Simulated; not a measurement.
# SiRu: the effect of functional

The system is SiRu.

```
Ru Si
1.0
     2.97332    0.00000    0.00000
     0.00000    2.97332    0.00000
     0.00000    0.00000    2.97332
Ru Si
1 1
Cartesian
  0.0000 0.0000 0.0000
  1.4867 1.4867 1.4867
```

The cell comes from a database or a generator and needn't be the stable form of this composition.

The cell isn't the ideal one: volume scaled by 1.06.

Alike in all runs:

```yaml
Program: an electronic-structure code
Task: single point
Potentials_or_basis: all-electron LAPW, scalar-relativistic
Cutoff: 238 eV (chosen from the basis error)
Basis_error_allowed: 0.001 eV/atom
k_mesh: 9 × 9 × 9
Occupations: fermi-dirac, width 0.05 eV
Spin: no spin polarisation
```

```tsv
functional	pressure (GPa)
LDA	-19.5
PBEsol	?
r2SCAN	-14.5
```

**Question.** What does the run with functional PBEsol give?

**Answer.** Pressure -15.4 GPa.

Timing: 3 timed runs behind this (inputs of 2 atoms) took 17 to 21 s of wall time each, on one thread of Intel Xeon at 2.5 GHz (Skylake/Cascade Lake). The hosts were shared, so the times are rough. The program was a development build.
